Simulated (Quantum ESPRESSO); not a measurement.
# ZnSe (Stilleite) (F-43m) in Quantum ESPRESSO: a series of runs, part 3 of 4

Quantum ESPRESSO 7.5.

## Step 5: Dielectric tensor, PBE

pw.in reads:

```
&CONTROL
  calculation = 'scf'
  prefix = 'pwscf'
  outdir = './tmp'
  pseudo_dir = './pseudo'
  tprnfor = .true.
  tstress = .true.
  disk_io = 'low'
/
&SYSTEM
  ibrav = 0
  nat = 2
  ntyp = 2
  ecutwfc = 86
  nbnd = 26
  occupations = 'smearing'
  smearing = 'fd'
  degauss = 0.00367493
/
&ELECTRONS
  conv_thr = 4d-10
  electron_maxstep = 120
  mixing_beta = 0.5
/
ATOMIC_SPECIES
Se    78.9710 Se.upf
Zn    65.3800 Zn.upf
CELL_PARAMETERS angstrom
   0.0000000000    2.8338000000    2.8338000000
   2.8338000000    0.0000000000    2.8338000000
   2.8338000000    2.8338000000    0.0000000000
ATOMIC_POSITIONS crystal
Se     0.7500000000    0.7500000000    0.7500000000
Zn     0.0000000000    0.0000000000    0.0000000000
K_POINTS automatic
6 6 6 1 1 1
```

gamma.in reads:

```
&CONTROL
  calculation = 'bands'
  prefix = 'pwscf'
  outdir = './tmp'
  pseudo_dir = './pseudo'
  disk_io = 'low'
  verbosity = 'high'
/
&SYSTEM
  ibrav = 0
  nat = 2
  ntyp = 2
  ecutwfc = 86
  nbnd = 26
  occupations = 'smearing'
  smearing = 'fd'
  degauss = 0.00367493
/
&ELECTRONS
  conv_thr = 1d-08
  electron_maxstep = 120
  mixing_beta = 0.5
  diago_full_acc = .true.
  startingwfc = 'random'
/
ATOMIC_SPECIES
Se    78.9710 Se.upf
Zn    65.3800 Zn.upf
CELL_PARAMETERS angstrom
   0.0000000000    2.8338000000    2.8338000000
   2.8338000000    0.0000000000    2.8338000000
   2.8338000000    2.8338000000    0.0000000000
ATOMIC_POSITIONS crystal
Se     0.7500000000    0.7500000000    0.7500000000
Zn     0.0000000000    0.0000000000    0.0000000000
K_POINTS crystal
1
0.0 0.0 0.0 1
```

scf2.in reads:

```
&CONTROL
  calculation = 'scf'
  prefix = 'pwscf'
  outdir = './tmp'
  pseudo_dir = './pseudo'
  tprnfor = .true.
  tstress = .true.
  disk_io = 'low'
/
&SYSTEM
  ibrav = 0
  nat = 2
  ntyp = 2
  ecutwfc = 86
  nbnd = 26
  occupations = 'fixed'
/
&ELECTRONS
  conv_thr = 1d-13
  electron_maxstep = 120
  mixing_beta = 0.5
  startingpot = 'file'
/
ATOMIC_SPECIES
Se    78.9710 Se.upf
Zn    65.3800 Zn.upf
CELL_PARAMETERS angstrom
   0.0000000000    2.8338000000    2.8338000000
   2.8338000000    0.0000000000    2.8338000000
   2.8338000000    2.8338000000    0.0000000000
ATOMIC_POSITIONS crystal
Se     0.7500000000    0.7500000000    0.7500000000
Zn     0.0000000000    0.0000000000    0.0000000000
K_POINTS automatic
6 6 6 1 1 1
```

ph.in reads:

```
dielectric of ZnSe
&INPUTPH
  prefix = 'pwscf'
  outdir = './tmp'
  tr2_ph = 1d-18
  fildyn = 'dyn'
  niter_ph = 90
  alpha_mix(1) = 0.7
  epsil = .true.
  trans = .false.
  zeu = .true.
/
0.0000000000 0.0000000000 0.0000000000
```

Potentials or basis: unnamed-code NC SR PBE.

Run with:

```
$ OMP_NUM_THREADS=1 pw.x -in pw.in > pw.out
$ OMP_NUM_THREADS=1 pw.x -in gamma.in > gamma.out
$ OMP_NUM_THREADS=1 pw.x -in scf2.in > scf2.out
$ OMP_NUM_THREADS=1 ph.x -in ph.in > ph.out
```

pw.out:

```text
[... set-up lines left out ...]
     Self-consistent Calculation

     iteration #  1     ecut=    86.00 Ry     beta= 0.50
     Davidson diagonalization with overlap
     ethr =  1.00E-02,  avg # of iterations =  5.5

     Threshold (ethr) on eigenvalues was too large:
     Diagonalizing with lowered threshold

     Davidson diagonalization with overlap
     ethr =  1.90E-04,  avg # of iterations =  3.5

     total energy              =    -660.58490326 Ry
     estimated scf accuracy    <       0.06842472 Ry
[... 57 lines left out ...]
     iteration # 10     ecut=    86.00 Ry     beta= 0.50
     Davidson diagonalization with overlap
     ethr =  2.15E-12,  avg # of iterations =  2.0

     End of self-consistent calculation

          k = 0.0589 0.0589 0.0589 (  4141 PWs)   bands (ev):

  -116.8192 -70.9772 -70.9772 -70.9772 -38.5349 -38.5349 -38.5349 -38.5302
   -38.5302  -4.8313   1.8488   1.8538   1.8538   2.2146   2.2146   7.6395
     8.3120   8.3120  10.2808  14.1322  14.3218  14.3218  18.7718  19.3884
    19.3884  21.0540

          k = 0.1768 0.1768-0.0589 (  4123 PWs)   bands (ev):

  -116.8192 -70.9772 -70.9772 -70.9772 -38.5349 -38.5349 -38.5348 -38.5302
   -38.5302  -4.6094   1.8717   1.8830   1.8968   2.2057   2.2218   6.0118
     7.6059   8.1472  11.3768  14.1055  14.6348  15.0987  18.1847  19.0271
    20.1137  21.6248

          k = 0.2946 0.2946-0.1768 (  4144 PWs)   bands (ev):

  -116.8192 -70.9772 -70.9772 -70.9772 -38.5349 -38.5348 -38.5348 -38.5302
   -38.5302  -4.2239   1.9283   1.9291   2.0742   2.2154   2.2388   4.0674
     7.1626   7.6891  11.4347  14.7253  14.9277  16.1100  19.0614  19.2472
    20.8527  23.1694
[... 24 lines left out ...]
  -116.8192 -70.9772 -70.9772 -70.9772 -38.5350 -38.5348 -38.5348 -38.5303
   -38.5302  -4.5036   1.8442   1.9261   1.9283   2.1942   2.2326   5.7994
     7.4305   7.4321  12.0853  12.9397  15.5616  15.7635  17.1647  20.2979
    21.1285  22.3891

          k = 0.4125 0.1768-0.0589 (  4131 PWs)   bands (ev):

  -116.8192 -70.9772 -70.9772 -70.9772 -38.5350 -38.5347 -38.5347 -38.5303
   -38.5301  -4.1850   1.9018   1.9732   2.0199   2.2178   2.2464   4.5768
     6.4775   7.1095  12.5045  13.3133  15.1945  16.6531  18.3784  21.3140
    21.9603  23.1627
[... 10 lines left out ...]
  -116.8192 -70.9772 -70.9772 -70.9772 -38.5349 -38.5348 -38.5347 -38.5302
   -38.5302  -4.0892   1.9477   1.9626   2.1032   2.2163   2.2706   4.1403
     5.9958   7.2854  12.6614  14.1957  15.0215  16.4104  18.4905  20.6409
    22.2160  22.8062

          k = 0.0589-0.1768 0.2946 (  4125 PWs)   bands (ev):

  -116.8192 -70.9772 -70.9772 -70.9772 -38.5349 -38.5348 -38.5348 -38.5302
   -38.5302  -4.4186   1.8845   1.9264   1.9415   2.2006   2.2329   5.2433
     7.0445   7.7529  12.0278  13.7294  15.1959  15.4911  17.8304  19.9275
    20.8894  22.5724
[... 10 lines left out ...]
  -116.8192 -70.9772 -70.9772 -70.9772 -38.5350 -38.5347 -38.5346 -38.5303
   -38.5301  -3.8390   1.9234   2.0660   2.1159   2.2451   2.4382   3.7162
     5.7056   6.2352  12.1227  12.9862  17.0291  18.1617  19.3960  21.8491
    22.6052  23.7502

          k = 0.0589-0.4125 0.5303 (  4140 PWs)   bands (ev):

  -116.8192 -70.9772 -70.9772 -70.9772 -38.5349 -38.5348 -38.5347 -38.5302
   -38.5301  -3.8884   1.9509   2.0210   2.1767   2.2167   2.4523   3.6834
     5.3833   6.7024  12.5812  14.5013  15.8695  17.3737  17.9873  20.2677
    23.4080  23.9843

          k = 0.1768-0.2946 0.4125 (  4132 PWs)   bands (ev):

  -116.8192 -70.9772 -70.9772 -70.9772 -38.5349 -38.5348 -38.5347 -38.5302
   -38.5302  -4.0812   1.9367   1.9573   2.1606   2.2301   2.2929   3.6593
     6.6411   7.3220  11.9583  14.2159  15.4143  16.4364  19.2423  20.4170
    21.5445  22.4000

          k =-0.6482 0.0589 0.0589 (  4143 PWs)   bands (ev):

  -116.8192 -70.9772 -70.9772 -70.9772 -38.5351 -38.5346 -38.5346 -38.5303
   -38.5301  -3.8416   1.8878   2.0888   2.0954   2.2594   2.3867   3.7171
     6.0490   6.2770  11.5649  12.1276  18.3882  19.0684  19.5462  22.1764
    22.7301  23.2302

          k =-0.5303 0.1768-0.0589 (  4138 PWs)   bands (ev):

  -116.8192 -70.9772 -70.9772 -70.9772 -38.5350 -38.5347 -38.5346 -38.5303
   -38.5301  -3.9696   1.9181   2.0247   2.0848   2.2456   2.3141   4.0487
     6.0011   6.5421  12.3340  13.1265  15.8670  17.8547  19.0908  21.9911
    22.5532  23.5361

          k =-0.4125 0.0589 0.0589 (  4122 PWs)   bands (ev):

  -116.8192 -70.9772 -70.9772 -70.9772 -38.5350 -38.5347 -38.5347 -38.5303
   -38.5301  -4.2407   1.8562   1.9877   1.9933   2.2030   2.2451   4.9344
     6.8074   6.9068  12.1998  12.5910  16.1170  16.8629  17.8035  21.0735
    22.5836  23.8753
[... 45 lines left out ...]
  -116.8192 -70.9772 -70.9772 -70.9772 -38.5349 -38.5348 -38.5346 -38.5303
   -38.5301  -3.8364   1.9574   2.0441   2.1614   2.2122   2.4892   3.7090
     5.4846   6.0941  13.1959  13.9881  15.5243  16.8667  19.4011  21.7598
    22.5288  23.9384

          k =-0.7660 0.1768 0.1768 (  4139 PWs)   bands (ev):

  -116.8192 -70.9772 -70.9772 -70.9772 -38.5350 -38.5347 -38.5346 -38.5303
   -38.5301  -3.8560   1.9342   2.0505   2.1380   2.2380   2.4646   3.6792
     5.3853   6.6175  12.0004  13.9899  16.9698  17.5108  18.4208  20.6102
    23.4869  24.6148
[... 10 lines left out ...]
  -116.8192 -70.9772 -70.9772 -70.9772 -38.5349 -38.5348 -38.5347 -38.5302
   -38.5302  -4.0124   1.9412   1.9696   2.1964   2.2264   2.3881   3.4201
     6.3282   7.2641  12.0656  14.2471  15.5388  16.8572  19.4308  20.1604
    21.0125  23.1761

     the Fermi energy is     9.3274 ev

!    total energy              =    -660.60240414 Ry
     estimated scf accuracy    <          2.8E-12 Ry
     smearing contrib. (-TS)   =      -0.00000000 Ry
     internal energy E=F+TS    =    -660.60240414 Ry

     The total energy is F=E-TS. E is the sum of the following terms:
     one-electron contribution =    -488.37465725 Ry
     hartree contribution      =     249.91141608 Ry
     xc contribution           =     -93.39603328 Ry
     ewald contribution        =    -328.74312968 Ry

     convergence has been achieved in  10 iterations

     Forces acting on atoms (cartesian axes, Ry/au):

     atom    1 type  1   force =    -0.00000000   -0.00000000    0.00000000
     atom    2 type  2   force =     0.00000000    0.00000000    0.00000000

     Total force =     0.000000     Total SCF correction =     0.000000

     Computing stress (Cartesian axis) and pressure

          total   stress  (Ry/bohr**3)                   (kbar)     P=       20.89
   0.00014203  -0.00000000  -0.00000000           20.89       -0.00       -0.00
  -0.00000000   0.00014203  -0.00000000           -0.00       20.89       -0.00
  -0.00000000  -0.00000000   0.00014203           -0.00       -0.00       20.89

=------------------------------------------------------------------------------=
   JOB DONE.
=------------------------------------------------------------------------------=
```

gamma.out:

```text
[... set-up lines left out ...]
     The potential is recalculated from file :

     Starting wfcs are random

     Band Structure Calculation
     Davidson diagonalization with overlap

     Computing kpt #:     1  of     1

     ethr =  2.78E-11,  avg # of iterations = 38.0

     End of band structure calculation

          k = 0.0000 0.0000 0.0000 (  4111 PWs)   bands (ev):

  -116.8192 -70.9771 -70.9771 -70.9771 -38.5349 -38.5349 -38.5349 -38.5302
   -38.5302  -4.8768   1.8465   1.8465   1.8465   2.2154   2.2154   8.3828
     8.3828   8.3828   9.6724  14.2001  14.2001  14.2001  18.3183  19.8753
    19.8753  21.4446

=------------------------------------------------------------------------------=
   JOB DONE.
=------------------------------------------------------------------------------=
```

It took 7.7 min on 1 thread of AMD EPYC 7R43 (Zen 3), shared host; peak memory 0.13 GiB.

What came out:

```
Free energy                             : -8987.9536 eV
Pressure                                : 2.1 GPa
Electronic dielectric tensor (diagonal) : 7.26
Born charges (mean of the diagonal)     : Se -2.05; Zn +2.05 e
```

Electronic dielectric tensor:
```
7.26 0.00 0.00
0.00 7.26 0.00
0.00 0.00 7.26
```

Born effective charge tensors (e):
atom 1, Se
```
-2.05  0.00  0.00
 0.00 -2.05  0.00
 0.00  0.00 -2.05
```
atom 2, Zn
```
2.05 0.00 0.00
0.00 2.05 0.00
0.00 0.00 2.05
```

[end of part 3 of 4]
